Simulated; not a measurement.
## HgTe: the effect of functional

Crystal: HgTe.

```xyz
2
Lattice="0.0000 3.1151 3.1151 3.1151 0.0000 3.1151 3.1151 3.1151 0.0000" Properties=species:S:1:pos:R:3 pbc="T T T"
Hg    0.0000    0.0000    0.0000
Te    3.1151    3.1151    3.1151
```

Measurements of this composition are mostly on another form, of space group No. 216.

The cell isn't the ideal one: volume scaled by 0.94.

Alike in all runs:

| Quantity | Value |
| --- | --- |
| Program | unnamed code |
| Task | single point |
| Potentials or basis | all-electron LAPW, scalar-relativistic |
| Basis error allowed | 0.001 eV/atom |
| k mesh | 7 × 7 × 7 |
| Occupations | fermi-dirac, width 0.05 eV |
| Spin | no spin polarisation |

**Question.** One run gave: pressure -4.9 GPa. Which functional did it use?
A. LDA
B. PBEsol
C. r2SCAN

**Answer.** B.

| functional | cutoff | pressure (GPa) |
| --- | --- | --- |
| LDA | 198 eV (chosen from the basis error) | -6.5 |
| PBEsol | 198 eV (chosen from the basis error) | -4.9 |
| r2SCAN | 197 eV (chosen from the basis error) | -3.1 |

Wall times with 2 atoms in the input: PBEsol single point, 5.3 s; LDA single point, 6.1 s; r2SCAN single point, 8.1 s. They ran on one thread of AMD EPYC 7R43 (Zen 3). The times give a sense of scale, and aren't a controlled comparison. The hosts were shared with other jobs. The program was a development build.
